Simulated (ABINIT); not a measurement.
CeO2:

```
Ce O
1.0
     0.00000    2.70365    2.70365
     2.70365    0.00000    2.70365
     2.70365    2.70365    0.00000
Ce O
1 2
Cartesian
  0.0000 0.0000 0.0000
  4.0555 4.0555 4.0555
  1.3518 1.3518 1.3518
```

Base run:

- Program: ABINIT 10.8.3 (patched build)
- Functional: PBEsol
- Potentials or basis: JTH PAW PBE v2.0
- Cutoff: 626 eV
- k mesh: 9 × 9 × 9
- Occupations: fermi-dirac, width 0.05 eV
- Spin: collinear spin, ferromagnetic start
- Starting moments: [1.0, 0.0, 0.0] μB

Its results: band gap on the k mesh 2.02 eV, indirect (least direct gap 2.08 eV); pressure 2.3 GPa; net moment 0.00 μB per cell.

Q: After a change of settings the same cell gave: band gap on the k mesh 2.02 eV, indirect (least direct gap 2.08 eV); pressure 9.0 GPa; net moment 0.00 μB per cell. Which change was it?
A. moments at the start from [1.0, 0.0, 0.0] to [2.5, 0.0, 0.0]
B. functional from PBEsol to LDA; potentials or basis from JTH PAW PBE v2.0 to JTH PAW LDA v2.0
C. functional from PBEsol to PBE

A: C.

PBE binds less tightly than PBEsol, so the same cell stands under more pressure.

Caveats: the magnetic or orbital state may not be the lowest; small starting moments can end in a higher magnetic state in this program; spin-orbit coupling is left out, which moves the levels of the heavy elements; without U or exact exchange the f levels are misplaced, which can shift volumes; the PAW data sets were made with another functional, which shifts forces and pressure a little (some runs); an odd mesh through Γ misses points on the zone boundary, where band edges often lie (some runs).

Wall times with 3 atoms in the input: PBEsol single point (2 runs), 40 to 48 s each on 4 MPI ranks of AMD EPYC 9R45 (Zen 5); LDA band structure, 88 s on 4 MPI ranks of Intel Xeon Platinum 8488C (Sapphire Rapids); PBE band structure, 96 s on 4 MPI ranks of Intel Xeon Platinum 8488C (Sapphire Rapids). Launch command: `mpirun --bind-to none -np 4 abinit run.abi > log 2>&1`. This isn't a like-for-like benchmark. The hosts were shared with other jobs.
